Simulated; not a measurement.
# BiO (R3m): notebook

One crystal, BiO, is run at these levels: PBEsol; tasks: relaxation of cell and atoms.

All numbers are computed with an electronic-structure code; they aren't measurements. Logs are shortened: lines on timing, memory, paths and dates and some standing lists are left out, and cuts for length are marked.

### Step 1. The structure

The structure is trigonal, space group R3m (No. 160). Conventional cell: a = 4.000 Å, b = 4.000 Å, c = 9.367 Å, α = 90.00°, β = 90.00°, γ = 120.00°. Around Bi (site symmetry 3m) lie 4 O at 2.41 to 2.44 Å. O (site symmetry 3m) has 4 Bi at 2.41 to 2.44 Å as nearest neighbours.

The cell comes from a database or a generator and needn't be the stable form of this composition.

### Step 2. Relaxation of cell and atoms, PBEsol

The input, input.yaml:

```yaml
crystal:
  lattice:
    - [1.9998985427, 1.154641962, 3.1223286876]
    - [-1.9998985427, 1.154641962, 3.1223286876]
    - [0.0, -2.309283924, 3.1223286876]
  atoms:
    - { symbol: Bi, position: [0.007272, 0.007272, 0.007272] }
    - { symbol: O, position: [0.267728, 0.267728, 0.267728] }
kpoints:
  mp_grid: { grid: [8, 8, 8] }
scf:
  occupations: { method: fermi_dirac, width: 0.05 }
hamiltonian:
  xc: pbesol
  pseudopotentials: { kind: all_electron, lapw: { basis_error: 0.001 } }
output:
  forces: true
  stress: true
relax:
  f_tol: 0.02
  max_steps: 60
  cell: {}
```

Potentials or basis: all-electron LAPW, scalar-relativistic.

Started as:

```sh
$ dft run input.yaml --threads 1 --pin off --max-ram 3072MiB --backend cpu --events-out ev --progress --plain --runs-dir out
```

The program printed:

```text
Warning: RAYON_NUM_THREADS=1 ignored (pool sized by the plan → 1); use --threads N
The last accepted step is kept in <dir> (removed where the run ends without a failure and the disk answers)
LAPW: plane waves up to 9.106 Å⁻¹, error target 1.0e-3 eV per atom; small_component_spin mean_spin; O in spheres of 1.030 Å, 8 of its electrons in bands, Dirac shells []; Bi in spheres of 1.306 Å, 47 of its electrons in bands, Dirac shells [] (how accurate: hamiltonian.pseudopotentials.lapw.basis_error, Limitations)
Engine: dft, x86_64-unknown-linux-gnu
Pseudopotentials: kind: all_electron
Pseudopotential: Bi, LAPW, valence charge 47, lapw/all_electron/scalar/gaussian/Bi, Koelling and Harmon's equation, gaussian nucleus
Pseudopotential: O, LAPW, valence charge 8, lapw/all_electron/scalar/gaussian/O, Koelling and Harmon's equation, gaussian nucleus
Functional definition: PBEsol
  exchange = pbesol_x
  correlation = pbesol_c
Crystal: 2 atoms, lattice volume = 43.260 Å³
Basis set: ecut = 315.89069435292026 eV, 543 PW (Γ), exchange–correlation at level 2
Bands: 33, of which v1, the nominal top of the filled ones, is band 28 counted from 1 (27 counted from 0)
Symmetry: 6 space group operations
Space group: R3m (ITA 160), of the structure as read, at distance tolerance 3.5e-5 Å
k-points: 65 of 512 (time reversal used)
Non-local potential: Bi, projectors of the file, none
Non-local potential: O, projectors of the file, none
Initial density: superposition of atomic densities (chi_scale 0.1, normalization cell, long waves kept (reshape's long-wave potential 0.00 eV rms))
Initial wavefunctions: plane waves of lowest kinetic energy (no species holds an atomic orbital)
Functional: x = pbesol(κ = 0.804, μ = 0.12345679012345678), c = pbesol(β = 0.046)
iter 1 solved again at ethr=8.26e-3 eV; its pass at ethr=1.00e-1 eV (dr2=4.55e0 eV) is discarded
SCF iter   1: F=—  HF=-587593.743403 eV  |F-HF|=—  |Δ(HF+E_count)|=         —  Δρ=7.99e-2  dr2=4.54e0  ethr=8.26e-3  ⟨swp⟩=2.0  Hψ=12529  notcnv=0
preconditioner: auto → LDOS  [metal: Δε(μ)=0.016 eV  Ē_g=21.494 eV  σ=0.050 eV  W_gap=0.08  n_scr=14 (ndim 8)  ℏωp=25.9 eV  f_vac=0.224  D(μ)=2.28/eV (n_scr^D=14)  β→1.0]
SCF iter   2: F=—  HF=-587591.956998 eV  |F-HF|=—  |Δ(HF+E_count)|=    1.79e0  Δρ=3.65e-2  dr2=1.06e0  ethr=8.26e-3  ⟨swp⟩=2.3  Hψ=5677  notcnv=0
iter 3 solved again at ethr=4.65e-5 eV; its pass at ethr=1.92e-3 eV (dr2=2.56e-2 eV) is discarded
SCF iter   3: F=—  HF=-587591.759997 eV  |F-HF|=—  |Δ(HF+E_count)|=   1.97e-1  Δρ=6.98e-3  dr2=2.55e-2  ethr=4.65e-5  ⟨swp⟩=2.0  Hψ=11032  notcnv=0
SCF iter   4: F=—  HF=-587591.771878 eV  |F-HF|=—  |Δ(HF+E_count)|=         —  Δρ=2.97e-3  dr2=5.74e-3  ethr=4.64e-5  ⟨swp⟩=3.0  Hψ=6818  notcnv=0
the basis was enlarged: its passes take 82.1 KiB over the memory plan, 1 of 1 planned eigensolver slots
SCF iter   5: F=—  HF=-587591.766381 eV  |F-HF|=—  |Δ(HF+E_count)|=   5.50e-3  Δρ=1.24e-3  dr2=9.95e-4  ethr=1.04e-5  ⟨swp⟩=2.2  Hψ=6218  notcnv=0
SCF iter   6: F=—  HF=-587591.766076 eV  |F-HF|=—  |Δ(HF+E_count)|=   3.05e-4  Δρ=6.06e-4  dr2=2.96e-4  ethr=1.81e-6  ⟨swp⟩=2.9  Hψ=6276  notcnv=0
SCF iter   7: F=—  HF=-587591.766117 eV  |F-HF|=—  |Δ(HF+E_count)|=   4.08e-5  Δρ=1.69e-4  dr2=2.28e-5  ethr=5.39e-7  ⟨swp⟩=2.8  Hψ=6229  notcnv=0
SCF iter   8: F=—  HF=-587591.766117 eV  |F-HF|=—  |Δ(HF+E_count)|=   4.17e-7  Δρ=3.92e-5  dr2=9.85e-7  ethr=4.15e-8  ⟨swp⟩=2.9  Hψ=6296  notcnv=0
SCF iter   9: F=—  HF=-587591.766117 eV  |F-HF|=—  |Δ(HF+E_count)|=   9.37e-8  Δρ=1.60e-5  dr2=1.47e-7  ethr=1.79e-9  ⟨swp⟩=2.9  Hψ=6288  notcnv=0
SCF iter  10: F=-587591.766117 eV  HF=-587591.766117 eV  |F-HF|=8.50e-9  |Δ(HF+E_count)|=   5.67e-8  Δρ=3.46e-6  dr2=3.32e-9  ethr=2.68e-10  ⟨swp⟩=2.9  Hψ=6395  notcnv=0
SCF 1 converged in 10 iterations: F = -587591.766117 eV  dr2 = 3.32e-9
relax step   1: F+E_penalty+E_count = -587591.76611707 eV  Δ(F+E_penalty+E_count) = +0.000e0 eV  max|allowed force component| = 3.473e-2 eV/Å  Δτ_max = 0.0000 Å  P = -2.898 GPa  Ω = 43.260 Å³  (10 SCF iters, accepted)
Crystal: 2 atoms, lattice volume = 40.613 Å³
Basis set: ecut = 329.46937672613427 eV, 543 PW (Γ), exchange–correlation at level 2
Initial density: handed on by an earlier stage of this run
Initial wavefunctions: those handed on with the density
iter 1 solved again at ethr=5.32e-6 eV; its pass at ethr=1.00e-1 eV (dr2=2.92e-3 eV) is discarded
SCF iter   1: F=—  HF=-587591.772987 eV  |F-HF|=—  |Δ(HF+E_count)|=         —  Δρ=1.98e-3  dr2=2.90e-3  ethr=5.32e-6  ⟨swp⟩=3.7  Hψ=10616  notcnv=0
preconditioner: auto → LDOS  [metal: Δε(μ)=0.072 eV  Ē_g=21.507 eV  σ=0.050 eV  W_gap=0.34  n_scr=14 (ndim 8)  ℏωp=26.7 eV  f_vac=0.225  D(μ)=1.23/eV (n_scr^D=14)  β→1.0]
iter 2 solved again at ethr=2.78e-7 eV; its pass at ethr=5.27e-6 eV (dr2=1.53e-4 eV) is discarded
SCF iter   2: F=—  HF=-587591.771837 eV  |F-HF|=—  |Δ(HF+E_count)|=   1.15e-3  Δρ=4.97e-4  dr2=1.52e-4  ethr=2.78e-7  ⟨swp⟩=2.0  Hψ=10583  notcnv=0
SCF iter   3: F=—  HF=-587591.771896 eV  |F-HF|=—  |Δ(HF+E_count)|=   5.94e-5  Δρ=2.19e-4  dr2=3.58e-5  ethr=2.77e-7  ⟨swp⟩=2.4  Hψ=6199  notcnv=0
SCF iter   4: F=—  HF=-587591.771805 eV  |F-HF|=—  |Δ(HF+E_count)|=   9.12e-5  Δρ=1.03e-4  dr2=7.27e-6  ethr=6.51e-8  ⟨swp⟩=2.0  Hψ=6169  notcnv=0
SCF iter   5: F=—  HF=-587591.771804 eV  |F-HF|=—  |Δ(HF+E_count)|=   1.20e-6  Δρ=3.19e-5  dr2=6.79e-7  ethr=1.32e-8  ⟨swp⟩=2.2  Hψ=6182  notcnv=0
SCF iter   6: F=-587591.771804 eV  HF=-587591.771804 eV  |F-HF|=1.79e-8  |Δ(HF+E_count)|=   1.20e-7  Δρ=8.70e-6  dr2=3.30e-8  ethr=1.23e-9  ⟨swp⟩=2.9  Hψ=6280  notcnv=0
SCF 2 converged in 6 iterations: F = -587591.771804 eV  dr2 = 3.30e-8
relax step   2: F+E_penalty+E_count = -587591.77180405 eV  Δ(F+E_penalty+E_count) = -5.687e-3 eV  max|allowed force component| = 8.426e-3 eV/Å  Δτ_max = 0.0032 Å  P = +2.534 GPa  Ω = 40.613 Å³  (6 SCF iters, accepted)
Crystal: 2 atoms, lattice volume = 41.805 Å³
Basis set: ecut = 323.1801475077788 eV, 543 PW (Γ), exchange–correlation at level 2
iter 1 solved again at ethr=1.08e-6 eV; its pass at ethr=1.00e-1 eV (dr2=5.93e-4 eV) is discarded
SCF iter   1: F=—  HF=-587591.780659 eV  |F-HF|=—  |Δ(HF+E_count)|=         —  Δρ=8.68e-4  dr2=5.76e-4  ethr=1.08e-6  ⟨swp⟩=3.7  Hψ=10623  notcnv=0
preconditioner: auto → LDOS  [metal: Δε(μ)=0.095 eV  Ē_g=21.310 eV  σ=0.050 eV  W_gap=0.44  n_scr=14 (ndim 8)  ℏωp=26.3 eV  f_vac=0.242  D(μ)=1.23/eV (n_scr^D=14)  β→1.0]
iter 2 solved again at ethr=5.55e-8 eV; its pass at ethr=1.05e-6 eV (dr2=3.05e-5 eV) is discarded
SCF iter   2: F=—  HF=-587591.780434 eV  |F-HF|=—  |Δ(HF+E_count)|=   2.25e-4  Δρ=2.14e-4  dr2=3.04e-5  ethr=5.55e-8  ⟨swp⟩=2.0  Hψ=10583  notcnv=0
SCF iter   3: F=—  HF=-587591.780447 eV  |F-HF|=—  |Δ(HF+E_count)|=   1.34e-5  Δρ=8.53e-5  dr2=5.87e-6  ethr=5.54e-8  ⟨swp⟩=2.4  Hψ=6198  notcnv=0
SCF iter   4: F=—  HF=-587591.780431 eV  |F-HF|=—  |Δ(HF+E_count)|=   1.69e-5  Δρ=4.28e-5  dr2=1.31e-6  ethr=1.07e-8  ⟨swp⟩=2.0  Hψ=6169  notcnv=0
SCF iter   5: F=—  HF=-587591.780430 eV  |F-HF|=—  |Δ(HF+E_count)|=   5.40e-8  Δρ=1.38e-5  dr2=1.32e-7  ethr=2.38e-9  ⟨swp⟩=2.6  Hψ=6206  notcnv=0
SCF iter   6: F=-587591.780430 eV  HF=-587591.780430 eV  |F-HF|=1.05e-9  |Δ(HF+E_count)|=   3.38e-9  Δρ=3.41e-6  dr2=5.32e-9  ethr=2.40e-10  ⟨swp⟩=2.9  Hψ=6316  notcnv=0
SCF 3 converged in 6 iterations: F = -587591.780430 eV  dr2 = 5.32e-9
relax step   3: F+E_penalty+E_count = -587591.78043050 eV  Δ(F+E_penalty+E_count) = -8.626e-3 eV  max|allowed force component| = 1.111e-2 eV/Å  Δτ_max = 0.0010 Å  P = -0.145 GPa  Ω = 41.805 Å³  (6 SCF iters, accepted)
Crystal: 2 atoms, lattice volume = 41.737 Å³
Basis set: ecut = 323.52949499904906 eV, 543 PW (Γ), exchange–correlation at level 2
iter 1 solved again at ethr=8.71e-9 eV; its pass at ethr=1.00e-1 eV (dr2=4.79e-6 eV) is discarded
SCF iter   1: F=—  HF=-587591.780475 eV  |F-HF|=—  |Δ(HF+E_count)|=         —  Δρ=5.80e-5  dr2=2.45e-6  ethr=8.71e-9  ⟨swp⟩=4.6  Hψ=11004  notcnv=0
preconditioner: auto → LDOS  [metal: Δε(μ)=0.094 eV  Ē_g=21.331 eV  σ=0.050 eV  W_gap=0.44  n_scr=14 (ndim 8)  ℏωp=26.3 eV  f_vac=0.238  D(μ)=1.23/eV (n_scr^D=14)  β→1.0]
SCF iter   2: F=—  HF=-587591.780474 eV  |F-HF|=—  |Δ(HF+E_count)|=   8.96e-7  Δρ=2.32e-5  dr2=2.67e-7  ethr=4.46e-9  ⟨swp⟩=2.0  Hψ=6169  notcnv=0
SCF iter   3: F=—  HF=-587591.780474 eV  |F-HF|=—  |Δ(HF+E_count)|=   6.17e-8  Δρ=1.20e-5  dr2=9.72e-8  ethr=4.86e-10  ⟨swp⟩=3.0  Hψ=6287  notcnv=0
SCF iter   4: F=-587591.780474 eV  HF=-587591.780474 eV  |F-HF|=1.97e-8  |Δ(HF+E_count)|=   6.01e-8  Δρ=4.85e-6  dr2=1.73e-8  ethr=1.77e-10  ⟨swp⟩=2.0  Hψ=6169  notcnv=0
SCF 4 converged in 4 iterations: F = -587591.780474 eV  dr2 = 1.73e-8
relax step   4: F+E_penalty+E_count = -587591.78047409 eV  Δ(F+E_penalty+E_count) = -4.360e-5 eV  max|allowed force component| = 8.284e-3 eV/Å  Δτ_max = 0.0003 Å  P = -0.005 GPa  Ω = 41.737 Å³  (4 SCF iters, accepted)
Crystal: 2 atoms, lattice volume = 41.740 Å³
Basis set: ecut = 323.5124458322525 eV, 543 PW (Γ), exchange–correlation at level 2
iter 1 solved again at ethr=1.36e-7 eV; its pass at ethr=1.00e-1 eV (dr2=7.46e-5 eV) is discarded
SCF iter   1: F=—  HF=-587591.780498 eV  |F-HF|=—  |Δ(HF+E_count)|=         —  Δρ=1.38e-4  dr2=1.30e-5  ethr=1.36e-7  ⟨swp⟩=4.0  Hψ=10742  notcnv=0
preconditioner: auto → LDOS  [metal: Δε(μ)=0.096 eV  Ē_g=21.331 eV  σ=0.050 eV  W_gap=0.45  n_scr=14 (ndim 8)  ℏωp=26.3 eV  f_vac=0.238  D(μ)=1.23/eV (n_scr^D=14)  β→1.0]
SCF iter   2: F=—  HF=-587591.780495 eV  |F-HF|=—  |Δ(HF+E_count)|=   2.26e-6  Δρ=8.67e-5  dr2=3.44e-6  ethr=2.37e-8  ⟨swp⟩=3.0  Hψ=6280  notcnv=0
SCF iter   3: F=—  HF=-587591.780493 eV  |F-HF|=—  |Δ(HF+E_count)|=   1.96e-6  Δρ=2.35e-5  dr2=4.11e-7  ethr=6.26e-9  ⟨swp⟩=3.0  Hψ=6238  notcnv=0
iter 4 solved again at ethr=4.95e-11 eV; its pass at ethr=7.48e-10 eV (dr2=2.72e-8 eV) is discarded
SCF iter   4: F=-587591.780493 eV  HF=-587591.780493 eV  |F-HF|=3.14e-9  |Δ(HF+E_count)|=   1.25e-7  Δρ=6.27e-6  dr2=2.72e-8  ethr=4.95e-11  ⟨swp⟩=2.0  Hψ=10583  notcnv=0
SCF 5 converged in 4 iterations: F = -587591.780493 eV  dr2 = 2.72e-8
relax step   5: F+E_penalty+E_count = -587591.78049318 eV  Δ(F+E_penalty+E_count) = -1.909e-5 eV  max|allowed force component| = 1.115e-3 eV/Å  Δτ_max = 0.0026 Å  P = -0.000 GPa  Ω = 41.740 Å³  (4 SCF iters, accepted)
iter 1 solved again at ethr=4.94e-11 eV; its pass at ethr=1.00e-1 eV (dr2=2.72e-8 eV) is discarded
SCF iter   1: F=—  HF=-587591.780492 eV  |F-HF|=—  |Δ(HF+E_count)|=         —  Δρ=6.25e-6  dr2=2.72e-8  ethr=4.94e-11  ⟨swp⟩=4.2  Hψ=10908  notcnv=0
preconditioner: auto → LDOS  [metal: Δε(μ)=0.097 eV  Ē_g=21.330 eV  σ=0.050 eV  W_gap=0.45  n_scr=14 (ndim 8)  ℏωp=26.3 eV  f_vac=0.239  D(μ)=1.23/eV (n_scr^D=14)  β→1.0]
SCF iter   2: F=-587591.780492 eV  HF=-587591.780492 eV  |F-HF|=1.28e-9  |Δ(HF+E_count)|=   1.08e-7  Δρ=2.19e-6  dr2=2.95e-9  ethr=4.94e-11  ⟨swp⟩=2.0  Hψ=6171  notcnv=0
SCF 6 converged in 2 iterations: F = -587591.780492 eV  dr2 = 2.95e-9
relax step   6: F+E_penalty+E_count = -587591.78049199 eV  Δ(F+E_penalty+E_count) = +1.194e-6 eV  max|allowed force component| = 1.134e-3 eV/Å  Δτ_max = 0.0000 Å  P = -0.000 GPa  Ω = 41.740 Å³  stress off target by 4.95e-3 GPa  SCF on the basis re-selected at this cell (its energy is not comparable with the rows above)  (2 SCF iters)
basis re-selected at this cell: Δ(F+E_penalty+E_count) = +1.194e-6 eV, ΔP = -0.000 GPa vs the last step (what re-selecting the basis moved, after the strain that the cell walked since its last selection, with what the two solves' SCF thresholds leave and, on support functions, any second-order correction that the steps lacked; it is no measure of the basis error at this ecutwfc). This SCF's stress stands 4.95e-3 GPa from its target on what of the cell is left free (relax.cell.stress_tol is 5.00e-2 GPa) and its largest allowed force component is 1.13e-3 eV/Å (relax.f_tol is 2.00e-2 eV/Å): within both
SCF converged after 2 iterations
Free energy (F): -587591.780492 eV
Harris-Foulkes:  -587591.780492 eV  (|F-HF|=1.28e-9)
Internal energy: -587591.769572 eV  (E = F + TS)
E sigma→0 (E₀):  -587591.775032 eV
Entropy (-TS):   -0.010920 eV (-5.460 meV/atom)
Fermi energy:    13.455482 eV
--- Per-component energies (eV) ---
  E_band       = -7811.552053
  E_kinetic    = 679825.121554
  E_xc         = -10873.969544
  E_electrostatic = -1256542.921582  (all electrons and nuclei)
  E_smearing   = -0.010920  (= −TS)
  E_closure    = 0.000000  (closes the sum)
  E_atoms      = -587581.201183  (free atoms, spherical and without spin; not in F)
  Σ components = -587591.780492   (vs F -587591.780492, Δ=0.00e0)
  Basis errors (estimates in eV, not in F): energy 4.3e-4 per atom: plane waves 4.1e-4 (2.4e-4 summed), levels above the bands 4.4e-76, relativity 5.3e-8, radial functions 2.8e-5, core shells 2.8e-8; eigenvalues (radial functions only) 2.8e-6; not estimated: angular momenta, meshes, grids; target (lapw.basis_error) 1.0e-3; muffin-tin radii O 1.017 Å, Bi 1.291 Å
--- Forces (eV/Å), atoms counted from 1 ---
  atom   1  Bi    -0.00000000    -0.00000000    -0.00113314
  atom   2  O      0.00000000     0.00000000     0.00113429
  max |Σ_I F_I| component: 1.14e-6 eV/Å
--- Stress (GPa, compression-positive) ---
        0.001797      -0.000000      -0.000000
       -0.000000       0.001797       0.000000
       -0.000000       0.000000      -0.004954
  P = ⅓ Tr σ = -0.0005 GPa (-0.005 kbar)
--- Relaxed structure (5 steps of the walk, 5 accepted, 1 SCFs on fresh bases) ---
  F+E_penalty+E_count = -587591.78049199 eV   max|allowed force component| = 1.134e-3 eV/Å   (the final SCF, on the basis selected at the relaxed cell)
  cell:  # Å, volume = 41.7401 Å³
    - [1.9768003002177066, 1.141306185464826, 3.083455673752585]
    - [-1.9768003002177066, 1.141306185464826, 3.083455673752585]
    - [-9.606480057474564e-18, -2.282612370929652, 3.083455673752585]
  atoms:
    - { symbol: Bi, position: [0.007814162271940022, 0.007814162271940022, 0.007814162271940022] }
    - { symbol: O, position: [0.26718583772806004, 0.26718583772806004, 0.26718583772806004] }
```

It took 5 min on 1 thread of AMD EPYC (Zen 3), shared host; peak memory 0.45 GiB.

What came out:

* Free energy: -587591.7805 eV
* Relaxed volume: 20.87 Å³/atom
* Relaxed cell: a = 3.836 Å, b = 3.836 Å, c = 3.836 Å, α = 62.03°, β = 62.03°, γ = 62.03°
* Space group after relaxing (to 0.05 Å): R3m (No. 160)
* Energy gained by relaxing: 7.2 meV/atom
* Ionic steps: 6
* Pressure after relaxing: 0.0 GPa

The path:
```csv
step,energy change (eV),largest force (eV/Å),volume (Å³)
1,0.0000,0.0347,43.26
2,-0.0057,0.0084,40.61
3,-0.0143,0.0111,41.80
4,-0.0144,0.0083,41.74
5,-0.0144,0.0011,41.74
6,-0.0144,0.0011,41.74
```

Final structure:
```
Bi O
1.0
     1.97680    1.14131    3.08346
    -1.97680    1.14131    3.08346
     0.00000   -2.28261    3.08346
Bi O
1 1
Direct
  0.00781 0.00781 0.00781
  0.26719 0.26719 0.26719
```

Caveat: spin-orbit coupling is left out, which moves the levels of the heavy elements.

### Step 3. Relaxation of cell and atoms, PBEsol, target pressure 5 GPa, at which the enthalpy is minimised

Changes to input.yaml since step 2:

```diff
@@ -21,2 +21,2 @@
   max_steps: 60
-  cell: {}
+  cell: { p_target: 5 }
```

Potentials or basis: all-electron LAPW, scalar-relativistic.

Started as:

```sh
$ dft run input.yaml --threads 1 --pin off --max-ram 3072MiB --backend cpu --events-out ev --progress --plain --runs-dir out
```

Run time: 10 min. Hardware: 1 thread of AMD EPYC (Zen 3), shared host; peak memory 0.43 GiB.

The run converged. Its results:

```yaml
Free_energy: -587591.7186 eV
Relaxed_volume: 18.86 Å³/atom
Relaxed_cell: a = 3.534 Å, b = 3.534 Å, c = 3.534 Å, α = 70.05°, β = 70.05°, γ = 70.05°
Space_group_after_relaxing_to_0.05_Å: R3m (No. 160)
Energy_change_on_relaxing_the_enthalpy_is_what_falls: +23.7 meV/atom
Ionic_steps: 12
Pressure_after_relaxing: 5.0 GPa
```

Step by step:
| step | energy change (eV) | largest force (eV/Å) | volume (Å³) |
| --- | --- | --- | --- |
| 1 | 0.0000 | 0.0347 | 43.26 |
| 2 | 0.1189 | 0.0714 | 37.61 |
| 3 | 0.0082 | 0.0191 | 39.90 |
| 4 | 0.0154 | 0.0291 | 39.61 |
| 5 | 0.0279 | 0.0672 | 39.02 |
| 6 | 0.0335 | 0.0944 | 38.58 |
| 7 | 0.0431 | 0.1046 | 37.99 |
| 8 | 0.0434 | 0.0308 | 37.93 |
| 9 | 0.0417 | 0.0091 | 37.93 |
| 10 | 0.0449 | 0.0010 | 37.82 |
| 11 | 0.0480 | 0.0019 | 37.72 |
| 12 | 0.0475 | 0.0017 | 37.72 |

Final structure:
```xyz
2
Lattice="2.0284 1.1711 2.6465 -2.0284 1.1711 2.6465 0.0000 -2.3422 2.6465" Properties=species:S:1:pos:R:3 pbc="T T T"
Bi    0.0000    0.0000   -0.1117
O     0.0000    0.0000    2.2950
```

Caveat: spin-orbit coupling is left out, which moves the levels of the heavy elements.
